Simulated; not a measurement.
Two inputs for Si3N4

Cell: a structure deposited in the COD whose atoms were relaxed with PBE, the cell held.

Space group P31c (No. 159); a = 7.7853, c = 5.6431 Å, γ = 120.00°.

```csv
site,Wyckoff,site symmetry,x,y,z
Si1,6c,1,0.0824,0.5120,0.6830
Si7,6c,1,0.2535,0.1675,0.4755
N13,2a,3..,0.0000,0.0000,0.4764
N15,2b,3..,0.3333,0.6667,0.6260
N17,6c,1,0.6557,0.6101,0.4559
N23,6c,1,0.3154,0.3187,0.7221
```

One atom of each set is listed.

Reference run. Method: Kohn–Sham DFT, PBE, plane waves and PAW, scalar-relativistic, 420 eV cutoff, Γ-centred 4×4×5 k-points, Fermi–Dirac smearing 0.02 eV.

(1) The input is changed as follows: `scf.n_extra_bands`: not typed → 16. What happens to V_zz (10²¹ V/m²) and η?

## Answers

(1) 

```csv
site,V_zz reference,η reference,V_zz changed,η changed
Si1,-1.55,0.97,-1.55,0.97
Si7,0.87,0.72,0.87,0.72
N13,-5.58,0.00,-5.58,0.00
N15,-3.88,0.00,-3.88,0.00
N17,-4.65,0.12,-4.65,0.12
N23,-4.48,0.11,-4.49,0.11
```

No V_zz moves by more than 0.01.

On the reference run: The database positions were far from equilibrium, so the relaxed structure may not be the compound's real one.

Run times: of two timed runs behind this (inputs of 28 atoms), the shorter took 59 s of wall time and the longer 3.8 min, on one thread of Arm Neoverse V1. Launch command: `dft run input.yaml --threads 1 --pin off --max-ram 2560MiB --backend cpu --events-out ev --progress --plain --runs-dir out`. The hosts were shared with other jobs. The program was a development build.
